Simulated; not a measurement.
The system is NiTe2 (Melonite).

```
Te Ni
1.0
     3.86100    0.00000    0.00000
    -1.93050    3.34372    0.00000
     0.00000    0.00000    5.29700
Te Ni
2 1
Cartesian
  1.9305 1.1146 3.9727
  0.0000 2.2291 1.3242
  0.0000 0.0000 0.0000
```

Base run:

| Property | Result |
| --- | --- |
| Program | unnamed code |
| Functional | PBEsol |
| Potentials or basis | built-in PAW |
| Cutoff | 420 eV |
| Density cutoff | 1680 eV |
| k mesh | 8 × 8 × 5 |
| Occupations | fermi-dirac, width 0.05 eV |
| Spin | collinear spin, ferromagnetic start |
| Starting moments | [0.0, 0.0, 1.0] μB |

Its results: band gap on the k mesh none (metal or under the smearing width); pressure -3.1 GPa; net moment 0.00 μB per cell; largest force 0.221 eV/Å.

Task: The run is repeated on the same cell with these changes: functional from PBEsol to LDA. What comes out?

Result: Band gap on the k mesh none (metal or under the smearing width); pressure -5.3 GPa; net moment 0.00 μB per cell; largest force 0.372 eV/Å.

LDA binds more tightly than PBEsol, so the same cell stands under less pressure.

Caveats: the PAW data sets come from PBE, with cores solved anew for the run's functional, which leaves a small shift of forces and pressure.

Not every run made on this cell is shown here.

Wall-clock times with 3 atoms in the input: LDA band structure, 4.8 s on 2 threads of AMD EPYC 9R45 (Zen 5); PBEsol band structure, 8.3 s on 2 threads of Intel Xeon 6975P-C (Granite Rapids). This isn't a like-for-like benchmark. The hosts were shared, and the program was a development build.
